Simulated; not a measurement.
Runs of the program on BeNi. It takes space group Pm-3m (No. 221, cubic). Conventional cell: a = 2.587 Å, b = 2.587 Å, c = 2.587 Å, α = 90.00°, β = 90.00°, γ = 90.00°. Around Ni (site symmetry m-3m) lie 8 Be at 2.24 Å. Be (site symmetry m-3m) has 8 Ni at 2.24 Å as nearest neighbours. The cell comes from a database or a generator and needn't be the stable form of this composition.

| level | pressure (GPa) | moment (μB) | relaxed volume (Å³/atom) |
| --- | --- | --- | --- |
| LDA | 0.0 | 0.00 | (b) |
| RPBE | 0.0 | 0.00 | 9.14 |
| PBEsol | 0.0 | 0.00 | 8.62 |
| BLYP | 0.0 | 0.00 | 9.17 |
| revPBE | 0.0 | 0.00 | (a) |

Alike in all rows: task relaxation of cell and atoms; potentials or basis all-electron LAPW, scalar-relativistic; spin collinear, ferromagnetic start; cell relaxed; k mesh 7 × 7 × 7; smearing fermi-dirac 0.05 eV; basis error allowed 0.001 eV/atom.

Question: Fill in the values left out.

Answer: (a) 9.08; (b) 8.34.

Caveats: the k mesh is thin for a metal, which can move the energy by tens of meV per atom; the starting moments weren't kept.

Runs at the PBE level aren't shown here.

Timing: 5 timed runs behind this (inputs of 2 atoms) took 9.3 to 17 s of wall time each (median 13 s), on 2 threads of AMD EPYC 7R13 (Zen 3). Of these: LDA cell relaxation, 9.3 s; revPBE cell relaxation, 17 s. Each time covers all that its run computed. The hosts were shared, and the program was a development build.
